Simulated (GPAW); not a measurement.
Input of a GPAW 26.7.0 run:

File run.py:

```python
from ase import Atoms
from ase.filters import FrechetCellFilter
from ase.io import write
from ase.optimize import BFGS
from ase.units import GPa
from gpaw import GPAW, PW, setup_paths

setup_paths.insert(0, '.')

atoms = Atoms(['Ti', 'Ti'],
              cell=[[2.95, 0.0, 0.0],
                    [-1.475, 2.5547749412, 0.0],
                    [0.0, 0.0, 4.68]],
              scaled_positions=[[0.6666666667, 0.3333333333, 0.75],
                                [0.3333333333, 0.6666666667, 0.25]],
              pbc=True)

calc = GPAW(mode=PW(600),
            xc='PBEsol',
            kpts={'size': (8, 8, 4), 'gamma': True},
            occupations={'name': 'fermi-dirac', 'width': 0.05},
            nbands=24,
            convergence={'density': 1e-05, 'forces': 0.0001},
            maxiter=150,
            txt='gpaw.txt')
atoms.calc = calc
opt = BFGS(FrechetCellFilter(atoms, scalar_pressure=2 * GPa), trajectory='relax.traj', logfile='-')
done = opt.run(fmax=0.02, steps=60)
calc.write('gs.gpw')
write('result.traj', atoms)
print('Converged:', done)
print('Cell:', atoms.cell.cellpar().round(4))
print('Volume:', round(atoms.get_volume(), 4))
print(atoms.get_scaled_positions().round(5))
```

Potentials or basis: PAW data sets generated in the run's folder for this functional, pw.

Launch:

```bash
$ gpaw-setup -f PBEsol Ti
$ OMP_NUM_THREADS=1 python run.py
```

Estimate the band gap on the k mesh.

none (metal or under the smearing width).

Estimate the relaxed cell.

a = 2.886 Å, b = 2.886 Å, c = 4.543 Å, α = 90.00°, β = 90.00°, γ = 120.00°.

Final structure:
```
CELL_PARAMETERS angstrom
2.88594 0.00000 0.00000
-1.44297 2.49930 0.00000
0.00000 0.00000 4.54309
ATOMIC_POSITIONS crystal
Ti 0.66667 0.33333 0.75000
Ti 0.33333 0.66667 0.25000
```

Caveat: the real-space grid changes only in steps as the cell moves.

The PBEsol cell relaxation behind this (2 atoms in its input) took 86 s of wall time on one thread of Arm Neoverse V2. The host was shared with other jobs, which can slow a run.
